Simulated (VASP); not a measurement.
# BaTiO3 (P4mm) in VASP: notebook, part 2 of 2

VASP 6.6.1. Earlier steps stand in the parts before.

## (3) Single point, PBE

Input file INCAR:

```
SYSTEM = BaTiO3
PREC = Accurate ; ENCUT = 520
EDIFF = 1E-7 ; ISMEAR = 0
SIGMA = 0.05 ; LREAL = .False.
LASPH = .True. ; NELM = 100
ALGO = Normal ; ISIF = 2
LWAVE = .False. ; LCHARG = .False.
GGA = PE ; NBANDS = 28
ADDGRID = .False.
```

Input file KPOINTS:

```
regular mesh
0
Gamma
  3 3 3
  0 0 0
```

Input file POSCAR:

```
BaTiO3
1.0
    3.9998000000      0.0000000000      0.0000000000
    0.0000000000      3.9998000000      0.0000000000
    0.0000000000      0.0000000000      4.0180000000
Ba Ti O
1 1 3
Direct
    0.0050340000     -0.0151990000     -0.0081960000
    0.5109990000      0.5026790000      0.4796360000
   -0.0079330000      0.4990990000      0.5319510000
    0.5087000000     -0.0034200000      0.5100070000
    0.5274750000      0.4823970000      0.0100750000
```

Potentials or basis: VASP PAW PBE potentials, release 64 (Ba_sv, Ti_sv, O).

The run is started by

```sh
$ cat potpaw_PBE.64/Ba_sv/POTCAR potpaw_PBE.64/Ti_sv/POTCAR potpaw_PBE.64/O/POTCAR > POTCAR
$ mpirun -np 1 vasp_std > vasp.out
```

OUTCAR:

```text
SYSTEM = BaTiO3
   PREC = Accurate
   ENCUT = 520
   EDIFF = 1E-7
   ISMEAR = 0
   LREAL = .False.
   LASPH = .True.
   NELM = 100
   ISIF = 2
   GGA = PE

 Found     14 irreducible k-points:

 Following reciprocal coordinates:
            Coordinates               Weight
  0.000000  0.000000  0.000000      1.000000
  0.333333  0.000000  0.000000      2.000000
  0.000000  0.333333  0.000000      2.000000
  0.333333  0.333333  0.000000      2.000000
 -0.333333  0.333333  0.000000      2.000000
  0.000000  0.000000  0.333333      2.000000
   k-points           NKPTS =     14   k-points in BZ     NKDIM =     14   number of bands    NBANDS=     28
   number of dos      NEDOS =    301   number of ions     NIONS =      5
   total plane-waves  NPLWV =  27000
   dimension x,y,z NGX =    30 NGY =   30 NGZ =   30
   dimension x,y,z NGXF=    60 NGYF=   60 NGZF=   60
   ions per type =               1   1   3
   NGX,Y,Z   is equivalent  to a cutoff of  12.47, 12.47, 12.41 a.u.
   NGXF,Y,Z  is equivalent  to a cutoff of  24.94, 24.94, 24.83 a.u.
 SYSTEM =  BaTiO3
   PREC   = accura    normal or accurate (medium, high low for compatibility)
   ISTART =      0    job   : 0-new  1-cont  2-samecut
   ICHARG =      2    charge: 1-file 2-atom 10-const
   ISPIN  =      1    spin polarized calculation?
   LNONCOLLINEAR =      F non collinear calculations
   LSORBIT =      F    spin-orbit coupling
   LASPH  =      T    aspherical Exc in radial PAW
   ENCUT  =  520.0 eV  38.22 Ry    6.18 a.u.   7.44  7.44  7.47*2*pi/ulx,y,z
   NELM   =    100;   NELMIN=  2; NELMDL= -5     # of ELM steps
   EDIFF  = 0.1E-06   stopping-criterion for ELM
   LREAL  =      F    real-space projection
   EDIFFG = 0.1E-05   stopping-criterion for IOM
   NSW    =      0    number of steps for IOM
   IBRION =     -1    ionic relax: 0-MD 1-quasi-New 2-CG
   NFREE  =      0    steps in history (QN), initial steepest desc. (CG)
   ISIF   =      2    stress and relaxation
   ISYM   =      2    0-nonsym 1-usesym 2-fastsym
   POTIM  = 0.5000    time-step for ionic-motion
   TEBEG  =    0.0;   TEEND  =   0.0 temperature during run
   PSTRESS=    0.0 pullay stress
   NELECT =      40.0000    total number of electrons
   NUPDOWN=      -1.0000    fix difference up-down
   EMIN   =  10.00;   EMAX   =-10.00  energy-range for DOS
   EFERMI =   0.00;   METHOD = LEGACY
   ISMEAR =     0;   SIGMA  =   0.05  broadening in eV -4-tet -1-fermi 0-gaus
   EFERMI_NEDOS =   21; number of points for ismear=-14 and -15
   IALGO  =     38    algorithm
   IMIX   =      4    mixing-type and parameters
     AMIX     =   0.40;   BMIX     =  1.00
     AMIX_MAG =   1.60;   BMIX_MAG =  1.00
  volume/ion in A,a.u.               =      12.86        86.76
  Fermi-wavevector in a.u.,A,eV,Ry     =   1.397653  2.641181 26.578078  1.953434
  Thomas-Fermi vector in A             =   2.520888
   LORBIT       =      0    0 simple, 1 ext, 2 COOP (PROOUT), +10 PAW based schemes
   GGA     = PE    functional components
   LHFCALC =     F    Hartree Fock is set to
   AEXX    =    0.0000 exact exchange contribution
   IVDW    =     0    specifies the selected vdW correction
   LEPSILON=     F    determine dielectric tensor
   LRPA    =     F    only Hartree local field effects (RPA)
 non-spin polarized calculation
 Gauss-broadening in eV      SIGMA  =   0.05
  energy-cutoff  :      520.00
  volume of cell :       64.28
 maximum number of plane-waves:      1743
 NGX is ok and might be reduce to    30
   NGX = 15   NGY = 15   NGZ = 15

 number of electron      40.0000002 magnetization

 Free energy of the ion-electron system (eV)
  ---------------------------------------------------
  ext. energy  EPLUGINS =         0.00000000
  ---------------------------------------------------
  free energy    TOTEN  =       -39.82426433 eV

  energy without entropy =      -39.82426433  energy(sigma->0) =      -39.82426433

 E-fermi :   3.9653     XC(G=0): -11.2387

 val. band max:        3.5503604897   @ k =   0.0000   0.0000   0.0000
 cond. band min:       5.6718726073   @ k =   0.0000   0.0000   0.0000
 fundamental gap:      2.1215121176
 Fermi energy:         3.9652812158

 k-point     1 :       0.0000    0.0000    0.0000
  band No.  band energies     occupation
      1     -52.7582      2.00000
      2     -28.9918      2.00000
      3     -28.9833      2.00000
      4     -28.9722      2.00000
      5     -21.0015      2.00000
      6     -13.0712      2.00000
[... 20 lines left out ...]
     27       8.9592      0.00000
     28      11.0814      0.00000

 k-point     2 :       0.3333    0.0000    0.0000
  band No.  band energies     occupation
      1     -52.7574      2.00000
      2     -29.0218      2.00000
      3     -28.9901      2.00000
      4     -28.9707      2.00000
      5     -20.9122      2.00000
      6     -13.2148      2.00000
[... 20 lines left out ...]
     27      10.6364      0.00000
     28      12.1825      0.00000

 k-point     3 :       0.0000    0.3333    0.0000
  band No.  band energies     occupation
      1     -52.7574      2.00000
      2     -29.0116      2.00000
      3     -28.9902      2.00000
      4     -28.9818      2.00000
      5     -20.9105      2.00000
      6     -13.2390      2.00000
[... 20 lines left out ...]
     27      10.5904      0.00000
     28      12.1041      0.00000

 k-point     4 :       0.3333    0.3333    0.0000
  band No.  band energies     occupation
      1     -52.7567      2.00000
      2     -29.0196      2.00000
      3     -29.0093      2.00000
      4     -28.9886      2.00000
      5     -20.8447      2.00000
      6     -12.9781      2.00000
[... 20 lines left out ...]
     27      12.1478      0.00000
     28      12.4849      0.00000

 k-point     5 :      -0.3333    0.3333    0.0000
  band No.  band energies     occupation
      1     -52.7567      2.00000
      2     -29.0196      2.00000
      3     -29.0093      2.00000
      4     -28.9885      2.00000
      5     -20.8447      2.00000
      6     -12.9770      2.00000
[... 20 lines left out ...]
     27      12.2034      0.00000
     28      12.4388      0.00000

 k-point     6 :       0.0000    0.0000    0.3333
  band No.  band energies     occupation
      1     -52.7575      2.00000
      2     -29.0293      2.00000
      3     -28.9819      2.00000
      4     -28.9708      2.00000
      5     -20.9152      2.00000
      6     -13.1894      2.00000
[... 20 lines left out ...]
     27      10.6543      0.00000
     28      12.1220      0.00000

 [... further k-points ...]

------------------------ aborting loop because EDIFF is reached ----------------------------------------

  FORCE on cell =-STRESS in cart. coord.  units (eV):
  Direction    XX          YY          ZZ          XY          YZ          ZX
  --------------------------------------------------------------------------------------
  -------------------------------------------------------------------------------------
  Total        1.7293102      1.8977998      2.3110412      0.0424148     -0.0331932     -0.0467270
  in kB       43.1019593     47.3014536     57.6012326      1.0571612     -0.8273183     -1.1646417
  external PRESSURE =      49.3348818 kB  Pullay stress =       0.0000000 kB

 VOLUME and BASIS-vectors are now :
 -----------------------------------------------------------------------------
  energy-cutoff  :      520.00
  volume of cell :       64.28
      direct lattice vectors                 reciprocal lattice vectors
     3.999800000  0.000000000  0.000000000     0.250012501  0.000000000  0.000000000
     0.000000000  3.999800000  0.000000000     0.000000000  0.250012501  0.000000000
     0.000000000  0.000000000  4.018000000     0.000000000  0.000000000  0.248880040

 POSITION                                       TOTAL-FORCE (eV/Angst)
 -----------------------------------------------------------------------------------
      0.02013      3.93901      3.98507         0.137079      0.365762      0.135343
      2.04389      2.01062      1.92718         0.345575     -0.092733     -0.264206
      3.96807      1.99630      2.13738         0.615737     -0.082656     -0.573019
      2.03470      3.98612      2.04921        -0.394856     -0.408015     -0.122659
      2.10979      1.92949      0.04048        -0.703535      0.217643      0.824542
 -----------------------------------------------------------------------------------
    total drift:                               -0.000333     -0.000926     -0.000463

  FREE ENERGIE OF THE ION-ELECTRON SYSTEM (eV)
  ---------------------------------------------------
  free  energy   TOTEN  =       -39.8242643276 eV

  energy  without entropy=      -39.8242643276  energy(sigma->0) =      -39.82426433
```

stdout:

```text
POSCAR found type information on POSCAR BaTiO
 POSCAR found :  3 types and       5 ions
 scaLAPACK will be used
 LDA part: xc-table for (Slater+PW92), standard interpolation
 POSCAR, INCAR and KPOINTS ok, starting setup
 FFT: planning ... GRIDC
 FFT: planning ... GRID_SOFT
 FFT: planning ... GRID
 WAVECAR not read
 entering main loop
```

It took 26 s on 1 thread of Intel Xeon Platinum 8488C (Sapphire Rapids), shared host; peak memory 0.18 GiB.

The run converged, but some of its settings lie outside the range that counts as converged, so its numbers aren't taken as properties of the crystal.

Results:

| Property | Result |
| --- | --- |
| Free energy | -39.8243 eV |
| Pressure | 4.9 GPa |
| Largest force | 1.106 eV/Å |
| Band gap on the k mesh | 2.12 eV, direct |

Caveat: the k mesh is coarse (spacing up to 0.52 Å⁻¹), so the values aren't converged; spin-orbit coupling is left out, which moves the levels of the heavy elements; an odd mesh through Γ misses points on the zone boundary, where band edges often lie.

## (4) Single point, PBE

INCAR: that of step 3 with these lines changed.

```diff
@@ -1,3 +1,3 @@
 SYSTEM = BaTiO3
-PREC = Accurate ; ENCUT = 520
+PREC = Accurate ; ENCUT = 220
 EDIFF = 1E-7 ; ISMEAR = 0
```

Input file KPOINTS:

```
regular mesh
0
Gamma
  5 5 5
  0 0 0
```

Input file POSCAR:

```
BaTiO3
1.0
    3.9998000000      0.0000000000      0.0000000000
    0.0000000000      3.9998000000      0.0000000000
    0.0000000000      0.0000000000      4.0180000000
Ba Ti O
1 1 3
Direct
    0.0000000000      0.0000000000      0.0000000000
    0.5000000000      0.5000000000      0.4900000000
    0.0000000000      0.5000000000      0.5170000000
    0.5000000000      0.0000000000      0.5170000000
    0.5000000000      0.5000000000      0.0190000000
```

Potentials or basis: VASP PAW PBE potentials, release 64 (Ba_sv, Ti_sv, O).

The run is started by

```sh
$ cat potpaw_PBE.64/Ba_sv/POTCAR potpaw_PBE.64/Ti_sv/POTCAR potpaw_PBE.64/O/POTCAR > POTCAR
$ mpirun -np 1 vasp_std > vasp.out
```

OUTCAR:

```text
SYSTEM = BaTiO3
   PREC = Accurate
   ENCUT = 220
   EDIFF = 1E-7
   ISMEAR = 0
   LREAL = .False.
   LASPH = .True.
   NELM = 100
   ISIF = 2
   GGA = PE

 Found     18 irreducible k-points:

 Following reciprocal coordinates:
            Coordinates               Weight
  0.000000  0.000000  0.000000      1.000000
  0.200000  0.000000  0.000000      4.000000
  0.400000  0.000000  0.000000      4.000000
[... 268 lines left out ...]
  FORCE on cell =-STRESS in cart. coord.  units (eV):
  Direction    XX          YY          ZZ          XY          YZ          ZX
  --------------------------------------------------------------------------------------
  -------------------------------------------------------------------------------------
  Total      -44.6344208    -44.6344208    -44.3326073      0.0000000     -0.0000000      0.0000000
  in kB    -1112.4845845  -1112.4845845  -1104.9620727      0.0000000     -0.0000000      0.0000000
  external PRESSURE =   -1109.9770806 kB  Pullay stress =       0.0000000 kB

 VOLUME and BASIS-vectors are now :
 -----------------------------------------------------------------------------
  energy-cutoff  :      220.00
  volume of cell :       64.28
      direct lattice vectors                 reciprocal lattice vectors
     3.999800000  0.000000000  0.000000000     0.250012501  0.000000000  0.000000000
     0.000000000  3.999800000  0.000000000     0.000000000  0.250012501  0.000000000
     0.000000000  0.000000000  4.018000000     0.000000000  0.000000000  0.248880040

 POSITION                                       TOTAL-FORCE (eV/Angst)
 -----------------------------------------------------------------------------------
      0.00000      0.00000      0.00000        -0.000000     -0.000000      0.077727
      1.99990      1.99990      1.96882         0.000000     -0.000000      0.489933
      0.00000      1.99990      2.07731        -0.000000     -0.000000     -0.122591
      1.99990      0.00000      2.07731         0.000000     -0.000000     -0.122591
      1.99990      1.99990      0.07634         0.000000      0.000000     -0.322477
 -----------------------------------------------------------------------------------
    total drift:                               -0.000000      0.000000      0.004232

  FREE ENERGIE OF THE ION-ELECTRON SYSTEM (eV)
  ---------------------------------------------------
  free  energy   TOTEN  =       -41.3709649245 eV

  energy  without entropy=      -41.3709649245  energy(sigma->0) =      -41.37096492
```

It took 11 s on 1 thread of Intel Xeon Platinum 8488C (Sapphire Rapids), shared host; peak memory 0.13 GiB.

The run converged, but a check on its numbers failed (symmetry, net force, bounds or a known fault of this set-up), so they aren't taken as properties of the crystal.

Caveat: the cutoff lies under the usual one of these potentials, so the numbers hold a large basis-set error; the pressure on the cell as given is tens of GPa; spin-orbit coupling is left out, which moves the levels of the heavy elements; an odd mesh through Γ misses points on the zone boundary, where band edges often lie.
